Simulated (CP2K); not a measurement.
TiPd:

```
CELL_PARAMETERS angstrom
2.81471 0.00000 0.00000
0.00000 2.81471 0.00000
0.00000 0.00000 3.86576
ATOMIC_POSITIONS crystal
Pd 0.50000 0.50000 0.50000
Ti 0.00000 0.00000 0.00000
```

The cell comes from a database or a generator and needn't be the stable form of this composition.

- Program: CP2K 2026.2
- Task: relaxation of cell and atoms
- Functional: LDA
- Potentials or basis: GTH_POTENTIALS Pd GTH-PADE-q18, Ti GTH-PADE-q12; TZVP-MOLOPT-PBE-GTH basis
- Density cutoff: 6803 eV
- k mesh: 7 × 7 × 5
- Occupations: fermi-dirac, width 0.01 eV
- Spin: no spin polarisation

At the start: pressure -11.1 GPa; volume 15.31 Å³/atom.

Question: Where does the relaxation end?

Answer: Over 11 steps the energy falls by 34.4 meV/atom and the volume is 14.38 Å³/atom (-6.1 %); space group P4/mmm (No. 123, to 0.05 Å).

Step by step:
| step | energy change (eV) | largest force (eV/Å) | volume (Å³) |
| --- | --- | --- | --- |
| 1 | 0.0000 | 0.0000 | 30.63 |
| 2 | -0.0142 | 0.0000 | 30.41 |
| 3 | -0.0669 | 0.0000 | 28.58 |
| 4 | -0.0679 | 0.0000 | 28.81 |
| 5 | -0.0679 | 0.0000 | 28.79 |
| 6 | -0.0683 | 0.0000 | 28.73 |
| 7 | -0.0686 | 0.0000 | 28.70 |
| 8 | -0.0688 | 0.0000 | 28.73 |
| 9 | -0.0688 | 0.0000 | 28.76 |
| 10 | -0.0688 | 0.0000 | 28.76 |
| 11 | -0.0688 | 0.0000 | 28.76 |

Final structure:
```yaml
crystal:
  lattice:
    - [2.75397, 0.00000, 0.00000]
    - [0.00000, 2.75397, 0.00000]
    - [0.00000, 0.00000, 3.79264]
  atoms:
    - { symbol: Pd, position: [0.50000, 0.50000, 0.50000] }
    - { symbol: Ti, position: [0.00000, 0.00000, 0.00000] }
```

Caveat: the basis of atomic orbitals isn't converged, which shifts pressures, moduli and gaps.

The LDA cell relaxation behind this (2 atoms in its input) took 13 min (wall time) on one thread of Arm Neoverse V2. The command was `OMP_NUM_THREADS=1 cp2k.psmp -i tipd_vcrelax.inp -o tipd_vcrelax.out`. The host was shared with other jobs, which can slow a run.
